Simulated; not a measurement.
Deforming ZnO

```xyz
4
Lattice="3.2494 0.0000 0.0000 -1.6247 2.8141 0.0000 0.0000 0.0000 5.2038" Properties=species:S:1:pos:R:3 pbc="T T T"
Zn    0.0000    1.8760    0.0000
Zn    1.6247    0.9380    2.6019
O     0.0000    1.8760    1.9884
O     1.6247    0.9380    4.5903
```

Atoms are numbered in the order listed.

The geometry is COD entry 9004178, unchecked; take it as a test cell.

Theory: DFT, LDA, all-electron PAW with datasets made for the crystal, scalar-relativistic.

Settings: a Γ-centred 11×11×6 k mesh, Fermi–Dirac smearing of 0.02 eV, cutoff 460 eV (chosen by the program for this cell), no spin polarisation.

The unchanged cell is at -7.03 GPa.

Semilocal functionals give too small gaps.

x, y and z are the Cartesian axes of the cell as listed; fractional coordinates follow a strain, and an engineering shear is twice the off-diagonal strain component.

Vzz stands for the principal value of largest size of the field-gradient tensor, whatever its axis.

(1) One change gave: energy change under 1 meV/atom; stress change (xx, yy, zz, yz, xz, xy) 0.03, 0.02, 0.01, -0.55, -0.55, -0.86 GPa, compression positive; change of the force on O4 (0.101, 0.033, -0.003) eV/Å; Vzz in 10²¹ V/m²: Zn1 0.71 → -0.79 (η = 0.94), Zn2 0.71 → 0.76 (η = 0.65), O3 -0.34 → -0.41 (η = 0.83), O4 -0.34 → -0.38 (η = 0.58); gap on the k mesh 0.75 → 0.73 eV. Which change was it?
A. equal xy, yz and zx engineering shear strains of +1 %
B. equal xy, yz and zx engineering shear strains of +2 %
C. equal xy, yz and zx engineering shear strains of -3 %
D. equal xy, yz and zx engineering shear strains of -2 %
E. equal xy, yz and zx engineering shear strains of -1 %
F. equal xy, yz and zx engineering shear strains of +3 %

## Answers

(1) A. For equal xy, yz and zx engineering shear strains of -3 %: energy change +6 meV/atom; stress change (xx, yy, zz, yz, xz, xy) 0.26, 0.18, 0.11, 1.68, 1.69, 2.62 GPa, compression positive; change of the force on O4 (-0.349, -0.132, -0.025) eV/Å; Vzz in 10²¹ V/m²: Zn1 0.71 → -1.73 (η = 0.39), Zn2 0.71 → 1.29 (η = 0.60), O3 -0.34 → -0.94 (η = 0.26), O4 -0.34 → -0.69 (η = 0.35); gap on the k mesh 0.75 → 0.68 eV. For equal xy, yz and zx engineering shear strains of -1 %: energy change under 1 meV/atom; stress change (xx, yy, zz, yz, xz, xy) 0.03, 0.02, 0.01, 0.56, 0.56, 0.87 GPa, compression positive; change of the force on O4 (-0.108, -0.038, -0.003) eV/Å; Vzz in 10²¹ V/m²: Zn1 0.71 → -0.80 (η = 0.90), Zn2 0.71 → 0.78 (η = 0.49), O3 -0.34 → -0.44 (η = 0.39), O4 -0.34 → -0.39 (η = 0.37); gap on the k mesh 0.75 → 0.73 eV. For equal xy, yz and zx engineering shear strains of +2 %: energy change +3 meV/atom; stress change (xx, yy, zz, yz, xz, xy) 0.11, 0.08, 0.05, -1.10, -1.10, -1.71 GPa, compression positive; change of the force on O4 (0.195, 0.061, -0.011) eV/Å; Vzz in 10²¹ V/m²: Zn1 0.71 → -1.23 (η = 0.54), Zn2 0.71 → -0.95 (η = 0.82), O3 -0.34 → 0.65 (η = 0.70), O4 -0.34 → 0.46 (η = 0.96); gap on the k mesh 0.75 → 0.72 eV. For equal xy, yz and zx engineering shear strains of -2 %: energy change +3 meV/atom; stress change (xx, yy, zz, yz, xz, xy) 0.11, 0.08, 0.05, 1.12, 1.12, 1.74 GPa, compression positive; change of the force on O4 (-0.224, -0.082, -0.011) eV/Å; Vzz in 10²¹ V/m²: Zn1 0.71 → -1.26 (η = 0.44), Zn2 0.71 → 0.99 (η = 0.63), O3 -0.34 → -0.68 (η = 0.33), O4 -0.34 → -0.52 (η = 0.41); gap on the k mesh 0.75 → 0.70 eV. For equal xy, yz and zx engineering shear strains of +3 %: energy change +6 meV/atom; stress change (xx, yy, zz, yz, xz, xy) 0.23, 0.18, 0.11, -1.64, -1.65, -2.56 GPa, compression positive; change of the force on O4 (0.285, 0.083, -0.024) eV/Å; Vzz in 10²¹ V/m²: Zn1 0.71 → -1.68 (η = 0.53), Zn2 0.71 → -1.30 (η = 0.53), O3 -0.34 → 0.94 (η = 0.50), O4 -0.34 → 0.64 (η = 0.71); gap on the k mesh 0.75 → 0.70 eV.

Cost: 7 timed runs behind this (inputs of 4 atoms) needed 61 s to 3.6 min of wall time each (median 3.3 min), on one thread of Arm Neoverse V1 or Arm Neoverse V2. Launch command: `dft run input.yaml --threads 1 --pin off --max-ram 6144MiB --backend cpu --events-out ev --progress --plain --runs-dir out`. The hosts were shared, so the times are rough. The program was a development build.
